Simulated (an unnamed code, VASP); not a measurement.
**Two plane-wave programs on AlPt**

```xyz
8
Lattice="4.8782 0.0000 0.0000 0.0000 4.8782 0.0000 0.0000 0.0000 4.8782" Properties=species:S:1:pos:R:3 pbc="T T T"
Al    4.1179    4.1179    4.1179
Al    3.1994    0.7603    1.6788
Al    1.6788    3.1994    0.7603
Al    0.7603    1.6788    3.1994
Pt    0.7560    0.7560    0.7560
Pt    1.6831    4.1222    3.1951
Pt    3.1951    1.6831    4.1222
Pt    4.1222    3.1951    1.6831
```

The cell is a database's computed one.

Alike in both runs: task single point; functional r2SCAN; k mesh 8 × 8 × 8; occupations gaussian, width 0.05 eV; no spin polarisation.

```csv
,VASP,unnamed code
version,VASP 6.6.1,unnamed code
potentials or method,"VASP PAW PBE potentials, release 64 (Al, Pt)","scalar-relativistic, plane waves, PAW"
plane-wave cutoff (eV),520,500
valence electrons in the cell,52,84
```

|  | VASP | unnamed code | unnamed code less VASP |
| --- | --- | --- | --- |
| gap on the k mesh at the Fermi level (eV) | none | none | - |
| pressure (GPa) | -0.1 | 0.0 | +0.13 |
| rms of the force components (eV/Å) | 0.002 | 0.003 | +0.0013 |

Atom by atom the forces differ by 0.004 eV/Å (rms over components). A gap of «none» marks a metal or a gap that the smearing closes. The two sets of potentials don't hold the same shells in valence.

Caveats: the PAW data sets were made with another functional, which shifts forces and pressure a little (VASP). Spin-orbit coupling is left out, which matters for the levels of Pt.

Cost of the runs:

|  | VASP | unnamed code |
| --- | --- | --- |
| wall time | not given | 91 s |
| run on | 1 core | 4 threads |
| processor | AMD EPYC 9R45 (Zen 5) | Intel Xeon Platinum 8375C (Ice Lake) |
| launch command | `mpirun -np 1 vasp_std > vasp.out` | `dft run input.yaml --threads 4 --pin off --max-ram 10240MiB --backend cpu --events-out ev --progress --plain --runs-dir out` |

Each time is that of a single run on a shared host, so it is rough. A run may also have computed things that aren't shown. The unnamed code was a development build. These times show the scale of the cost.
